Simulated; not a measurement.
The system is EuAl2Ge2.

```xyz
5
Lattice="4.2140 0.0000 0.0000 -2.1070 3.6494 0.0000 0.0000 0.0000 7.3200" Properties=species:S:1:pos:R:3 pbc="T T T"
Eu    0.0000    0.0000    0.0000
Ge    2.1070    1.2165    5.3553
Ge    0.0000    2.4330    1.9647
Al    2.1070    1.2165    2.6476
Al    0.0000    2.4330    4.6724
```

| Item | Value |
| --- | --- |
| Program | unnamed code |
| Task | relaxation of cell and atoms |
| Functional | PBE |
| Dispersion | D3(BJ)-ATM |
| Potentials or basis | built-in PAW |
| Cutoff | 420 eV (not typed: the program's choice for these potentials) |
| k mesh | 7 × 7 × 4 |
| Occupations | fermi-dirac, width 0.05 eV |
| Spin | collinear spin, ferromagnetic start |
| Starting moments | [7.0, 0.0, 0.0, 0.0, 0.0] μB |

At the start: volume 22.51 Å³/atom.

Where does the relaxation end?

It ends after 5 steps and the volume is 21.53 Å³/atom (-4.4 %); space group P-3m1 (No. 164, to 0.05 Å); moment 6.83 μB per cell.

The path:
| step | energy change (eV) | largest force (eV/Å) | volume (Å³) |
| --- | --- | --- | --- |
| 1 | 0.0000 | 0.3539 | 112.57 |
| 2 | -0.0929 | 0.0414 | 106.31 |
| 3 | -0.0962 | 0.0196 | 107.79 |
| 4 | -0.0964 | 0.0040 | 107.67 |
| 5 | -0.0950 | 0.0040 | 107.67 |

Final structure:
```
Eu Ge Al
1.0
     4.21357    0.00000    0.00000
    -2.10679    3.64906    0.00000
     0.00000    0.00000    7.00293
Eu Ge Al
1 2 2
Cartesian
  0.0000 0.0000 0.0000
  2.1068 1.2164 5.1742
  0.0000 2.4327 1.8288
  2.1068 1.2164 2.5734
  0.0000 2.4327 4.4295
```

Caveat: the plane-wave basis is chosen anew once the cell has moved, so the energies of steps on either side of that aren't comparable; without U or exact exchange the f levels are misplaced, which can close gaps and shift moments and volumes; pairwise dispersion overbinds metals, which lowers pressure and volume.

Cost: the run behind this (5 atoms in its input) took 56 s of wall time on 2 threads of Arm Neoverse V1, with a peak memory of 0.53 GiB. The command was `dft run input.yaml --threads 2 --pin off --max-ram 5632MiB --backend cpu --events-out ev --progress --plain --runs-dir out`. The host was shared with other jobs. The program was a development build.
